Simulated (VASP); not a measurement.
**K2Se: equation of state with PBE**

Crystal: K2Se.

```
Se K
1.0
     0.00000    3.83800    3.83800
     3.83800    0.00000    3.83800
     3.83800    3.83800    0.00000
Se K
1 2
Direct
  0.00000 0.00000 0.00000
  0.75000 0.75000 0.75000
  0.25000 0.25000 0.25000
```

```
Program                : VASP 6.6.1
Task                   : equation of state
Functional             : PBE
Potentials or basis    : VASP PAW PBE potentials, release 64 (Se, K_sv)
Cutoff                 : 520 eV
k mesh                 : 6 × 6 × 6
Occupations            : fermi-dirac, width 0.05 eV
Spin                   : no spin polarisation
Further INCAR settings : ALGO = Normal; EDIFF = 1e-07; NBANDS = 19
```

The equilibrium volume is 38.86 Å³/atom. The bulk modulus is 15.8 GPa and the pressure derivative of the bulk modulus is 4.4.

Energy against volume, from the lowest point:
| volume (Å³/atom) | energy (meV/atom) |
| --- | --- |
| 35.428 | 17.58 |
| 36.182 | 10.25 |
| 36.936 | 5.03 |
| 37.690 | 1.71 |
| 38.444 | 0.09 |
| 39.197 | 0.00 |
| 39.951 | 1.30 |

All runs of the series together: 9.6 min on 1 thread of AMD EPYC 7R43 64-Core Processor (Zen 3), on a shared host.

PBE usually gives volumes a little too large and moduli too small. Zero-point motion and thermal expansion aren't in these numbers.
